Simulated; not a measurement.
**How much do the gradients of V₂O₅ depend on the method?**

Cell: a Materials Project structure (computed, not necessarily an observed phase).

```cif
data_V2O5
_symmetry_space_group_name_H-M 'Cmcm'
_symmetry_Int_Tables_number 63
_cell_length_a 3.5379
_cell_length_b 10.0493
_cell_length_c 11.4429
_cell_angle_alpha 90.000
_cell_angle_beta 90.000
_cell_angle_gamma 90.000
loop_
_atom_site_label
_atom_site_type_symbol
_atom_site_symmetry_multiplicity
_atom_site_Wyckoff_symbol
_atom_site_fract_x
_atom_site_fract_y
_atom_site_fract_z
V V 8 f 0.5000 0.7960 0.1043
O5 O 4 c 0.5000 0.7323 0.2500
O6 O 8 f 0.5000 0.9530 0.1185
O7 O 8 f 0.5000 0.2497 0.0682
```

One atom of each set is listed; the run and its k-mesh use a cell of 14 atoms with edges of 5.33, 5.33, 11.44 Å.

First run. All values are calculated (DFT, PBE, plane waves and PAW, scalar-relativistic, 420 eV cutoff, Γ-centred 6×6×2 k-points, Fermi–Dirac smearing 0.02 eV), not measured.

| site | V_zz (10²¹ V/m²) | η |
| --- | --- | --- |
| V | 0.47 | 0.77 |
| O5 | -4.92 | 0.02 |
| O6 | -1.46 | 0.59 |
| O7 | -4.45 | 0.77 |

Second run. The same atoms and settings, except that the functional is r2SCAN and the cutoff is 500 eV.

Q: Given the first result, estimate the second.

A: 

```json
{"site": "V", "V_zz": "0.38", "η": "0.34", "change of V_zz": "-0.09"}
{"site": "O5", "V_zz": "-4.97", "η": "0.10", "change of V_zz": "-0.05"}
{"site": "O6", "V_zz": "-0.98", "η": "0.91", "change of V_zz": "+0.48"}
{"site": "O7", "V_zz": "-4.55", "η": "0.82", "change of V_zz": "-0.10"}
```

The largest change of V_zz is on O6, from -1.46 to -0.98. In per cent, |V_zz| changes by -33 to +2 on O (all sites that start above 0.5). Where |V_zz| stays above 0.1 and the axes keep their order, η moves most on O6, from 0.59 to 0.91. On V V_xx and V_yy change places (or their axes turn by over 50°), so the two values of η hide a larger change.

For the first run: The largest force is 0.6 eV/Å, so the atoms aren't at the calculated equilibrium and relaxing them would move these values.
For the second run: At this cell the principal stresses reach 6 GPa in size with r2SCAN, which can matter for small gradients. The largest force is 1.2 eV/Å, so the atoms aren't at the calculated equilibrium and relaxing them would move these values.

Of two timed runs behind this (inputs of 14 atoms), the shorter needed 29 s of wall time and the longer 73 s, on one thread of Arm Neoverse V2. Launch command: `dft run input.yaml --threads 1 --pin off --max-ram 2560MiB --backend cpu --events-out ev --progress --plain --runs-dir out`. The hosts were shared with other jobs. The program was a development build.
